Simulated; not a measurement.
**NiS (R3m): one cell, many starting occupations (series 2)**

Task: map the metastable states of NiS (R3m) by varying the start. Cell and atoms stay fixed.

Computed with an electronic-structure code (DFT PBE without U, plane waves, PAW, unless a step's input says otherwise).

### Step 1. The structure to begin with

It takes space group R3m (No. 160, trigonal). The conventional cell has a = 9.607 Å, b = 9.607 Å, c = 3.143 Å, α = 90.00°, β = 90.00°, γ = 120.00°. Ni (site symmetry m) is surrounded by 5 S at 2.26 to 2.37 Å and 2 Ni at 2.53 Å. S (site symmetry m) has 5 Ni at 2.26 to 2.37 Å as nearest neighbours.

Structure file:

```cif
data_structure
_symmetry_space_group_name_H-M 'P 1'
_symmetry_Int_Tables_number 1
_cell_length_a 5.6448
_cell_length_b 5.6448
_cell_length_c 5.6448
_cell_angle_alpha 116.636
_cell_angle_beta 116.636
_cell_angle_gamma 116.636
_cell_volume 83.75
loop_
_atom_site_label
_atom_site_type_symbol
_atom_site_fract_x
_atom_site_fract_y
_atom_site_fract_z
_atom_site_occupancy
Ni1 Ni 0.38771 0.65096 0.38771 1
Ni2 Ni 0.38771 0.38771 0.65096 1
Ni3 Ni 0.65096 0.38771 0.38771 1
S1 S 0.11224 0.77552 0.11224 1
S2 S 0.11224 0.11224 0.77552 1
S3 S 0.77552 0.11224 0.11224 1
```

Magnetic order typed: ferromagnetic.

The runs: random orbitals: single harmonics, second filling; random orbitals: fully mixed, first filling; random orbitals: single harmonics, first filling; random orbitals: fully mixed, one electron more; random orbitals: drawn by pairs, first filling.

An earlier series on this cell reached its lowest free state from «from atoms, symmetry kept, no search», perhaps among other starts (it ended without moments).

### Step 2. Random orbitals: single harmonics, second filling

Input file input.yaml:

```yaml
crystal:
  lattice:
    - [4.80354974, 2.77333074, 1.04780007]
    - [-4.80354974, 2.77333074, 1.04780007]
    - [0.0, -5.54666148, 1.04780007]
  atoms:
    - { symbol: Ni, position: [0.38771, 0.65096, 0.38771], spin: 0.3 }
    - { symbol: Ni, position: [0.38771, 0.38771, 0.65096], spin: 0.3 }
    - { symbol: Ni, position: [0.65096, 0.38771, 0.38771], spin: 0.3 }
    - { symbol: S, position: [0.11224, 0.77552, 0.11224] }
    - { symbol: S, position: [0.11224, 0.11224, 0.77552] }
    - { symbol: S, position: [0.77552, 0.11224, 0.11224] }
basis:
  ecutwfc: 420
  ecutrho_ratio: 4
kpoints:
  mp_grid: { grid: [6, 6, 6] }
hamiltonian:
  xc: pbe
  hubbard:
    sites:
      - { site: 0, l: d, u_eff: 0.0, starting_ns: [{ spin: up, occupation_matrix: s0up }, { spin: down, occupation_matrix: s0down }] }
      - { site: 1, l: d, u_eff: 0.0, starting_ns: [{ spin: up, occupation_matrix: s1up }, { spin: down, occupation_matrix: s1down }] }
      - { site: 2, l: d, u_eff: 0.0, starting_ns: [{ spin: up, occupation_matrix: s2up }, { spin: down, occupation_matrix: s2down }] }
    occupation_matrices:
      s0up:
        matrix:
          - [0.97, 0.0, 0.0, 0.0, 0.0]
          - [0.0, 0.02, 0.0, 0.0, 0.0]
          - [0.0, 0.0, 0.97, 0.0, 0.0]
          - [0.0, 0.0, 0.0, 0.97, 0.0]
          - [0.0, 0.0, 0.0, 0.0, 0.97]
      s0down:
        matrix:
          - [0.97, 0.0, 0.0, 0.0, 0.0]
          - [0.0, 0.97, 0.0, 0.0, 0.0]
          - [0.0, 0.0, 0.02, 0.0, 0.0]
          - [0.0, 0.0, 0.0, 0.97, 0.0]
          - [0.0, 0.0, 0.0, 0.0, 0.97]
      s1up:
        matrix:
          - [0.97, 0.0, 0.0, 0.0, 0.0]
          - [0.0, 0.02, 0.0, 0.0, 0.0]
          - [0.0, 0.0, 0.97, 0.0, 0.0]
          - [0.0, 0.0, 0.0, 0.97, 0.0]
          - [0.0, 0.0, 0.0, 0.0, 0.97]
      s1down:
        matrix:
          - [0.97, 0.0, 0.0, 0.0, 0.0]
          - [0.0, 0.97, 0.0, 0.0, 0.0]
          - [0.0, 0.0, 0.02, 0.0, 0.0]
          - [0.0, 0.0, 0.0, 0.97, 0.0]
          - [0.0, 0.0, 0.0, 0.0, 0.97]
      s2up:
        matrix:
          - [0.97, 0.0, 0.0, 0.0, 0.0]
          - [0.0, 0.02, 0.0, 0.0, 0.0]
          - [0.0, 0.0, 0.97, 0.0, 0.0]
          - [0.0, 0.0, 0.0, 0.97, 0.0]
          - [0.0, 0.0, 0.0, 0.0, 0.97]
      s2down:
        matrix:
          - [0.97, 0.0, 0.0, 0.0, 0.0]
          - [0.0, 0.97, 0.0, 0.0, 0.0]
          - [0.0, 0.0, 0.02, 0.0, 0.0]
          - [0.0, 0.0, 0.0, 0.97, 0.0]
          - [0.0, 0.0, 0.0, 0.0, 0.97]
    ns_hold: { iters: 5 }
scf:
  occupations: { method: gaussian, width: 0.05 }
  lower_state_search: "off"
  max_iter: 150
output:
  forces: true
  stress: true
  eigenvalues: true
  populations: true
  hubbard: { sites: [{ site: 0, l: d }, { site: 1, l: d }, { site: 2, l: d }] }
magnetization:
  spin_polarized: true
```

The typed matrices put 0.97 on the chosen orbitals and 0.02 on the others, and are held for 5 cycles.

Launch:

```console
> dft run input.yaml --threads 4 --pin off --max-ram 6144MiB --backend cpu --events-out ev --progress --plain --runs-dir out
```

Output (excerpt; [...] marks lines left out):

```text
Warning: crystal.symmetry: narrowed to the stabiliser of the occupation matrices — unitary ops 6 → 2; lowered by the specified shells (site 0, l: d), (site 1, l: d), (site 2, l: d); largest admitted image defect 8.9e-16, smallest excluded 7.1e-1 — at a splitting's scale: the group the [...]
Warning: RAYON_NUM_THREADS=4 ignored (pool sized by the plan → 4); use --threads N
Ni: projections on atomic orbitals take those of the free atom [Ne] 3s2 3p6 3d8 4s2, of charge +0.00 (hamiltonian.pseudopotentials.projection_atoms); the dataset's partial waves leave at most 1.6e-6 of an orbital's norm unspanned inside its sphere
S: projections on atomic orbitals take those of the free atom [Ne] 3s2 3p4, of charge +0.00 (hamiltonian.pseudopotentials.projection_atoms); the dataset's partial waves leave at most 1.6e-7 of an orbital's norm unspanned inside its sphere
[...]
Pseudopotentials: kind: paw
Pseudopotential: Ni, paw, valence charge 18, recommended cutoff 420 eV (normal), Ni.paw
Pseudopotential: S, paw, valence charge 6, recommended cutoff 420 eV (normal), S.paw
Functional definition: PBE
[...]
Crystal: 6 atoms, lattice volume = 83.752 Å³
Basis set: ecut = 420 eV, 1659 PW (Γ), exchange–correlation on 80×80×80 points (8 copies of the dense FFT grid, shifted against one another)
Bands: 44, of which v1, the nominal top of the filled ones, is band 36 counted from 1 (35 counted from 0)
Symmetry: 2 space group operations
k-points: 68 of 216 (time reversal used)
[...]
Starting moments: Σ|m| = 0.9 μB on 3 of 6 sites
[...]
SCF iter   1: F=—  HF=-20209.429530 eV  |F-HF|=—  |Δ(HF+E_count)|=         —  Δρ=1.05e-1 (↑1.05e-1 ↓1.01e-1)  dr2=4.38e0  dr2_m=5.50e0  M=0.000 μB ∫|m|=2.954 μB  β_m=0.30  ethr=3.10e-3  ⟨swp⟩=7.1  Hψ=22461  notcnv=0
[...]
WARN: the starting moments were not kept: the SCF closed with an absolute magnetisation of 1.0e-5 μB, where they sum to 0.9 μB in size (3 sites). That is at most 0.1 of that sum. Measured as dr2_m measures the in/out step, that magnetisation stands 4.7e-11 eV from none, at or under the [...]
WARN: hamiltonian.hubbard: on 6 of 6 specified blocks the occupation matrix of this SCF's result fails the test of the specified filling. At site 0 ↑ (sites count from 0 in the list of atoms of the cell that this SCF solves) the least filled combination of the orbitals specified full has [...]
     2     Ni     17.4063     0.0000
     3      S      6.3413    -0.0000
     4      S      6.3413     0.0000
     5      S      6.3413    -0.0000
  spilling = 0.010516 (of n_electrons = 72.000000)
--- Occupation matrices: 3 shells (run DFT+U table (all-electron-ortho-atomic); ε = 2.00e-2, provisional) ---
  Ni0 d_3D: site group Cs (m)
  Ni0 d_3D up     Tr n = 4.3869  λ = 0.720 0.816 0.939 0.945 0.967  [yz 0.74 A''(1.00) | xy 0.54 A'(1.00) | 2× x2-y2 0.37 A'(0.50) | z2 0.67 A'(1.00)]
  Ni0 d_3D dn     Tr n = 4.3869  λ = 0.720 0.816 0.939 0.945 0.967  [yz 0.74 A''(1.00) | xy 0.54 A'(1.00) | 2× x2-y2 0.37 A'(0.50) | z2 0.67 A'(1.00)]
  specified occupation → Ni0 d_3D up: matrix, ‖Δ‖_F = 0.9111, Tr Δ = -0.4869, displaced = 0.6312, d_λ = 0.7176; orbital distance = 1.2262
  specified occupation → Ni0 d_3D dn: matrix, ‖Δ‖_F = 0.7887, Tr Δ = -0.4869, displaced = 0.5238, d_λ = 0.7176; orbital distance = 0.7146
  Ni1 d_3D: site group Cs (m)
  Ni1 d_3D up     Tr n = 4.3869  λ = 0.720 0.816 0.939 0.945 0.967  [xz 0.99 A''(1.00) | x2-y2 0.72 A'(1.00) | 2× xy 0.50 A'(0.50) | z2 0.67 A'(1.00)]
  Ni1 d_3D dn     Tr n = 4.3869  λ = 0.720 0.816 0.939 0.945 0.967  [xz 0.99 A''(1.00) | x2-y2 0.72 A'(1.00) | 2× xy 0.50 A'(0.50) | z2 0.67 A'(1.00)]
  specified occupation → Ni1 d_3D up: matrix, ‖Δ‖_F = 0.7197, Tr Δ = -0.4869, displaced = 0.4584, d_λ = 0.7176; orbital distance = 0.1194
  specified occupation → Ni1 d_3D dn: matrix, ‖Δ‖_F = 0.9665, Tr Δ = -0.4869, displaced = 0.6776, d_λ = 0.7176; orbital distance = 1.4142
  Ni2 d_3D: site group Cs (m)
  Ni2 d_3D up     Tr n = 4.3869  λ = 0.720 0.816 0.939 0.945 0.967  [yz 0.74 A''(1.00) | xy 0.54 A'(1.00) | 2× x2-y2 0.37 A'(0.50) | z2 0.67 A'(1.00)]
  Ni2 d_3D dn     Tr n = 4.3869  λ = 0.720 0.816 0.939 0.945 0.967  [yz 0.74 A''(1.00) | xy 0.54 A'(1.00) | 2× x2-y2 0.37 A'(0.50) | z2 0.67 A'(1.00)]
  specified occupation → Ni2 d_3D up: matrix, ‖Δ‖_F = 0.9111, Tr Δ = -0.4869, displaced = 0.6312, d_λ = 0.7176; orbital distance = 1.2262
  specified occupation → Ni2 d_3D dn: matrix, ‖Δ‖_F = 0.7887, Tr Δ = -0.4869, displaced = 0.5238, d_λ = 0.7176; orbital distance = 0.7146
  Tr n, λ and their labels are of the run-group-symmetrised matrices; stabiliser: 12 of 12 elements of G0×{1,Θ} (closed), max defect 1.7e-5 at τ = 4.2e-3
```

It took 36 s on 4 threads of Arm Neoverse V2, shared host; peak memory 0.74 GiB.

It ends with no gap, pressure -0.8 GPa, no moment over 0.05 μB in any sphere, largest force component 0.05 eV/Å, 2 symmetry operations imposed. The program reports that the typed filling wasn't kept.

The shells' filling, with natural orbitals sorted by occupation:

```
         shell  channel  electrons  over 0.8  0.2 to 0.8  under 0.2
Ni 3d (atom 1)       up       4.39         4           1          0
Ni 3d (atom 1)     down       4.39         4           1          0
```

### Step 3. Random orbitals: fully mixed, first filling

Input file input.yaml:

```yaml
crystal:
  lattice:
    - [4.80354974, 2.77333074, 1.04780007]
    - [-4.80354974, 2.77333074, 1.04780007]
    - [0.0, -5.54666148, 1.04780007]
  atoms:
    - { symbol: Ni, position: [0.38771, 0.65096, 0.38771], spin: 2.0 }
    - { symbol: Ni, position: [0.38771, 0.38771, 0.65096], spin: 2.0 }
    - { symbol: Ni, position: [0.65096, 0.38771, 0.38771], spin: 2.0 }
    - { symbol: S, position: [0.11224, 0.77552, 0.11224] }
    - { symbol: S, position: [0.11224, 0.11224, 0.77552] }
    - { symbol: S, position: [0.77552, 0.11224, 0.11224] }
basis:
  ecutwfc: 420
  ecutrho_ratio: 4
kpoints:
  mp_grid: { grid: [6, 6, 6] }
hamiltonian:
  xc: pbe
  hubbard:
    sites:
      - { site: 0, l: d, u_eff: 0.0, starting_ns: [{ spin: up, occupation_matrix: s0up }, { spin: down, occupation_matrix: s0down }] }
      - { site: 1, l: d, u_eff: 0.0, starting_ns: [{ spin: up, occupation_matrix: s1up }, { spin: down, occupation_matrix: s1down }] }
      - { site: 2, l: d, u_eff: 0.0, starting_ns: [{ spin: up, occupation_matrix: s2up }, { spin: down, occupation_matrix: s2down }] }
    occupation_matrices:
      s0up:
        matrix:
          - [0.97, 0.0, 0.0, 0.0, 0.0]
          - [0.0, 0.97, 0.0, 0.0, 0.0]
          - [0.0, 0.0, 0.97, 0.0, 0.0]
          - [0.0, 0.0, 0.0, 0.97, 0.0]
          - [0.0, 0.0, 0.0, 0.0, 0.97]
      s0down:
        matrix:
          - [0.73372, 0.05704, -0.36885, 0.02593, 0.16931]
          - [0.05704, 0.83707, 0.13098, -0.26676, 0.13054]
          - [-0.36885, 0.13098, 0.37945, 0.13216, 0.20397]
          - [0.02593, -0.26676, 0.13216, 0.39764, 0.35615]
          - [0.16931, 0.13054, 0.20397, 0.35615, 0.60212]
      s1up:
        matrix:
          - [0.97, 0.0, 0.0, 0.0, 0.0]
          - [0.0, 0.97, 0.0, 0.0, 0.0]
          - [0.0, 0.0, 0.97, 0.0, 0.0]
          - [0.0, 0.0, 0.0, 0.97, 0.0]
          - [0.0, 0.0, 0.0, 0.0, 0.97]
      s1down:
        matrix:
          - [0.4381, -0.14193, 0.3368, 0.2977, -0.01362]
          - [-0.14193, 0.92265, 0.09806, 0.06143, -0.09596]
          - [0.3368, 0.09806, 0.74966, -0.17294, 0.08839]
          - [0.2977, 0.06143, -0.17294, 0.76917, -0.16779]
          - [-0.01362, -0.09596, 0.08839, -0.16779, 0.07042]
      s2up:
        matrix:
          - [0.97, 0.0, 0.0, 0.0, 0.0]
          - [0.0, 0.97, 0.0, 0.0, 0.0]
          - [0.0, 0.0, 0.97, 0.0, 0.0]
          - [0.0, 0.0, 0.0, 0.97, 0.0]
          - [0.0, 0.0, 0.0, 0.0, 0.97]
      s2down:
        matrix:
          - [0.65066, 0.36178, 0.21097, -0.09679, -0.12898]
          - [0.36178, 0.42604, -0.01634, 0.29942, -0.00823]
          - [0.21097, -0.01634, 0.46092, -0.25115, 0.34148]
          - [-0.09679, 0.29942, -0.25115, 0.67212, 0.17932]
          - [-0.12898, -0.00823, 0.34148, 0.17932, 0.74026]
    ns_hold: until_converged
scf:
  occupations: { method: gaussian, width: 0.05 }
  lower_state_search: "off"
  max_iter: 150
output:
  forces: true
  stress: true
  eigenvalues: true
  populations: true
  hubbard: { sites: [{ site: 0, l: d }, { site: 1, l: d }, { site: 2, l: d }] }
magnetization:
  spin_polarized: true
```

The typed matrices put 0.97 on the chosen orbitals and 0.02 on the others, and are held until the SCF converges, then released.

Launch:

```console
> dft run input.yaml --threads 4 --pin off --max-ram 6144MiB --backend cpu --events-out ev --progress --plain --runs-dir out
```

Output (excerpt; [...] marks lines left out):

```text
Warning: crystal.symmetry: narrowed to the stabiliser of the occupation matrices — unitary ops 6 → 1; lowered by the specified shells (site 0, l: d), (site 1, l: d), (site 2, l: d); largest admitted image defect 4.4e-16, smallest excluded 5.8e-1 — at a splitting's scale: the group the [...]
Warning: RAYON_NUM_THREADS=4 ignored (pool sized by the plan → 4); use --threads N
Ni: projections on atomic orbitals take those of the free atom [Ne] 3s2 3p6 3d8 4s2, of charge +0.00 (hamiltonian.pseudopotentials.projection_atoms); the dataset's partial waves leave at most 1.6e-6 of an orbital's norm unspanned inside its sphere
S: projections on atomic orbitals take those of the free atom [Ne] 3s2 3p4, of charge +0.00 (hamiltonian.pseudopotentials.projection_atoms); the dataset's partial waves leave at most 1.6e-7 of an orbital's norm unspanned inside its sphere
[...]
[... 4 set-up lines as earlier in the session ...]
[...]
Crystal: 6 atoms, lattice volume = 83.752 Å³
[...]
WARN: the starting moments were not kept: the SCF closed with an absolute magnetisation of 3.9e-6 μB, where they sum to 6 μB in size (3 sites). That is at most 0.1 of that sum. Measured as dr2_m measures the in/out step, that magnetisation stands 5.8e-12 eV from none, at or under the [...]
  Ni1 d_3D: site group Cs (m)
  Ni1 d_3D up     Tr n = 4.3869  λ = 0.720 0.816 0.939 0.945 0.967  [xz 0.99 A''(1.00) | x2-y2 0.72 A'(1.00) | 2× xy 0.50 A'(0.50) | z2 0.67 A'(1.00)]
  Ni1 d_3D dn     Tr n = 4.3869  λ = 0.720 0.816 0.939 0.945 0.967  [xz 0.99 A''(1.00) | x2-y2 0.72 A'(1.00) | 2× xy 0.50 A'(0.50) | z2 0.67 A'(1.00)]
  specified occupation → Ni1 d_3D up: matrix, ‖Δ‖_F = 0.2964, Tr Δ = +0.4631, displaced = 0.2315, d_λ = 0.2964; orbital distance = 0.0000
  specified occupation → Ni1 d_3D dn: matrix, ‖Δ‖_F = 1.3309, Tr Δ = -1.4369, displaced = 1.1212, d_λ = 1.0608; orbital distance = 1.9480
  Ni2 d_3D: site group Cs (m)
  Ni2 d_3D up     Tr n = 4.3869  λ = 0.720 0.816 0.939 0.945 0.967  [yz 0.74 A''(1.00) | xy 0.54 A'(1.00) | 2× x2-y2 0.37 A'(0.50) | z2 0.67 A'(1.00)]
  Ni2 d_3D dn     Tr n = 4.3869  λ = 0.720 0.816 0.939 0.945 0.967  [yz 0.74 A''(1.00) | xy 0.54 A'(1.00) | 2× x2-y2 0.37 A'(0.50) | z2 0.67 A'(1.00)]
  specified occupation → Ni2 d_3D up: matrix, ‖Δ‖_F = 0.2964, Tr Δ = +0.4631, displaced = 0.2315, d_λ = 0.2964; orbital distance = 0.0000
  specified occupation → Ni2 d_3D dn: matrix, ‖Δ‖_F = 1.2441, Tr Δ = -1.4369, displaced = 1.0130, d_λ = 1.0608; orbital distance = 1.6387
  Tr n, λ and their labels are of the run-group-symmetrised matrices; stabiliser: 12 of 12 elements of G0×{1,Θ} (closed), max defect 2.5e-6 at τ = 4.2e-3
```

It took 2.3 min on 4 threads of Arm Neoverse V2, shared host; peak memory 0.98 GiB.

Result: no gap, pressure -0.8 GPa, no moment over 0.05 μB in any sphere, largest force component 0.05 eV/Å, 1 symmetry operation imposed. The program reports that the typed filling wasn't kept.

The shells' filling, with natural orbitals sorted by occupation:

```
         shell  channel  electrons  over 0.8  0.2 to 0.8  under 0.2
Ni 3d (atom 1)       up       4.39         4           1          0
Ni 3d (atom 1)     down       4.39         4           1          0
```

### Step 4. Random orbitals: single harmonics, first filling

input.yaml, as its differences from that of step 3:

```diff
@@ -34,7 +34,7 @@
         matrix:
-          - [0.73372, 0.05704, -0.36885, 0.02593, 0.16931]
-          - [0.05704, 0.83707, 0.13098, -0.26676, 0.13054]
-          - [-0.36885, 0.13098, 0.37945, 0.13216, 0.20397]
-          - [0.02593, -0.26676, 0.13216, 0.39764, 0.35615]
-          - [0.16931, 0.13054, 0.20397, 0.35615, 0.60212]
+          - [0.02, 0.0, 0.0, 0.0, 0.0]
+          - [0.0, 0.97, 0.0, 0.0, 0.0]
+          - [0.0, 0.0, 0.97, 0.0, 0.0]
+          - [0.0, 0.0, 0.0, 0.02, 0.0]
+          - [0.0, 0.0, 0.0, 0.0, 0.97]
       s1up:
@@ -48,7 +48,7 @@
         matrix:
-          - [0.4381, -0.14193, 0.3368, 0.2977, -0.01362]
-          - [-0.14193, 0.92265, 0.09806, 0.06143, -0.09596]
-          - [0.3368, 0.09806, 0.74966, -0.17294, 0.08839]
-          - [0.2977, 0.06143, -0.17294, 0.76917, -0.16779]
-          - [-0.01362, -0.09596, 0.08839, -0.16779, 0.07042]
+          - [0.02, 0.0, 0.0, 0.0, 0.0]
+          - [0.0, 0.97, 0.0, 0.0, 0.0]
+          - [0.0, 0.0, 0.97, 0.0, 0.0]
+          - [0.0, 0.0, 0.0, 0.02, 0.0]
+          - [0.0, 0.0, 0.0, 0.0, 0.97]
       s2up:
@@ -62,8 +62,8 @@
         matrix:
-          - [0.65066, 0.36178, 0.21097, -0.09679, -0.12898]
-          - [0.36178, 0.42604, -0.01634, 0.29942, -0.00823]
-          - [0.21097, -0.01634, 0.46092, -0.25115, 0.34148]
-          - [-0.09679, 0.29942, -0.25115, 0.67212, 0.17932]
-          - [-0.12898, -0.00823, 0.34148, 0.17932, 0.74026]
-    ns_hold: until_converged
+          - [0.02, 0.0, 0.0, 0.0, 0.0]
+          - [0.0, 0.97, 0.0, 0.0, 0.0]
+          - [0.0, 0.0, 0.97, 0.0, 0.0]
+          - [0.0, 0.0, 0.0, 0.02, 0.0]
+          - [0.0, 0.0, 0.0, 0.0, 0.97]
+    ns_hold: { iters: 5 }
 scf:
```

The typed matrices put 0.97 on the chosen orbitals and 0.02 on the others, and are held for 5 cycles.

Launch:

```console
> dft run input.yaml --threads 4 --pin off --max-ram 6144MiB --backend cpu --events-out ev --progress --plain --runs-dir out
```

Output (excerpt; [...] marks lines left out):

```text
Warning: crystal.symmetry: narrowed to the stabiliser of the occupation matrices — unitary ops 6 → 2; lowered by the specified shells (site 0, l: d), (site 1, l: d), (site 2, l: d); largest admitted image defect 8.9e-16, smallest excluded 7.1e-1 — at a splitting's scale: the group the [...]
Warning: RAYON_NUM_THREADS=4 ignored (pool sized by the plan → 4); use --threads N
Ni: projections on atomic orbitals take those of the free atom [Ne] 3s2 3p6 3d8 4s2, of charge +0.00 (hamiltonian.pseudopotentials.projection_atoms); the dataset's partial waves leave at most 1.6e-6 of an orbital's norm unspanned inside its sphere
S: projections on atomic orbitals take those of the free atom [Ne] 3s2 3p4, of charge +0.00 (hamiltonian.pseudopotentials.projection_atoms); the dataset's partial waves leave at most 1.6e-7 of an orbital's norm unspanned inside its sphere
[...]
[... 4 set-up lines as earlier in the session ...]
[...]
Crystal: 6 atoms, lattice volume = 83.752 Å³
[...]
WARN: the starting moments were not kept: the SCF closed with an absolute magnetisation of 8.6e-6 μB, where they sum to 6 μB in size (3 sites). That is at most 0.1 of that sum. Measured as dr2_m measures the in/out step, that magnetisation stands 6.1e-11 eV from none, at or under the [...]
  Ni1 d_3D: site group Cs (m)
  Ni1 d_3D up     Tr n = 4.3869  λ = 0.720 0.816 0.939 0.945 0.967  [xz 0.99 A''(1.00) | x2-y2 0.72 A'(1.00) | 2× xy 0.50 A'(0.50) | z2 0.67 A'(1.00)]
  Ni1 d_3D dn     Tr n = 4.3869  λ = 0.720 0.816 0.939 0.945 0.967  [xz 0.99 A''(1.00) | x2-y2 0.72 A'(1.00) | 2× xy 0.50 A'(0.50) | z2 0.67 A'(1.00)]
  specified occupation → Ni1 d_3D up: matrix, ‖Δ‖_F = 0.2964, Tr Δ = +0.4631, displaced = 0.2315, d_λ = 0.2964; orbital distance = 0.0000
  specified occupation → Ni1 d_3D dn: matrix, ‖Δ‖_F = 1.2661, Tr Δ = -1.4369, displaced = 1.0298, d_λ = 1.0608; orbital distance = 1.4440
  Ni2 d_3D: site group Cs (m)
  Ni2 d_3D up     Tr n = 4.3869  λ = 0.720 0.816 0.939 0.945 0.967  [yz 0.74 A''(1.00) | xy 0.54 A'(1.00) | 2× x2-y2 0.37 A'(0.50) | z2 0.67 A'(1.00)]
  Ni2 d_3D dn     Tr n = 4.3869  λ = 0.720 0.816 0.939 0.945 0.967  [yz 0.74 A''(1.00) | xy 0.54 A'(1.00) | 2× x2-y2 0.37 A'(0.50) | z2 0.67 A'(1.00)]
  specified occupation → Ni2 d_3D up: matrix, ‖Δ‖_F = 0.2964, Tr Δ = +0.4631, displaced = 0.2315, d_λ = 0.2964; orbital distance = 0.0000
  specified occupation → Ni2 d_3D dn: matrix, ‖Δ‖_F = 1.3104, Tr Δ = -1.4369, displaced = 1.0937, d_λ = 1.0608; orbital distance = 1.7780
  Tr n, λ and their labels are of the run-group-symmetrised matrices; stabiliser: 12 of 12 elements of G0×{1,Θ} (closed), max defect 4.4e-6 at τ = 4.2e-3
```

Run time: 39 s. Hardware: 4 threads of Arm Neoverse V2, shared host; peak memory 0.74 GiB.

End state: no gap, pressure -0.8 GPa, no moment over 0.05 μB in any sphere, largest force component 0.05 eV/Å, 2 symmetry operations imposed. The program reports that the typed filling wasn't kept.

The shells' filling, with natural orbitals sorted by occupation:

```
         shell  channel  electrons  over 0.8  0.2 to 0.8  under 0.2
Ni 3d (atom 1)       up       4.39         4           1          0
Ni 3d (atom 1)     down       4.39         4           1          0
```

(Part 1 of 2 ends here.)
